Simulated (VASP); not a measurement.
Crystal: FePt3 (Isoferroplatinum).

```
CELL_PARAMETERS angstrom
3.86400 0.00000 0.00000
0.00000 3.86400 0.00000
0.00000 0.00000 3.86400
ATOMIC_POSITIONS crystal
Pt 0.50000 0.50000 0.00000
Pt 0.50000 0.00000 0.50000
Pt 0.00000 0.50000 0.50000
Fe 0.00000 0.00000 0.00000
```

Program: VASP 6.6.1. Alike in all runs: potentials or basis VASP PAW PBE potentials, release 64 (Pt, Fe); cell as given; cutoff (eV) 520. Hardware: 1 thread of Intel(R) Xeon(R) 6975P-C (Granite Rapids), with other jobs on the host.

Task: Order these runs on this cell by their wall time, lowest first.
A. task band structure; level r2SCAN; spin collinear, ferromagnetic start, SOC; k mesh 5 × 5 × 5; smearing fermi-dirac 0.05 eV
B. task band structure; level r2SCAN; spin collinear, ferromagnetic start; k mesh 7 × 7 × 7; smearing fermi-dirac 0.05 eV
C. task single point; level PBE; spin collinear, ferromagnetic start; k mesh 7 × 7 × 7; smearing gaussian 0.012 eV

Result: C (44 s), B (490 s), A (1800 s).
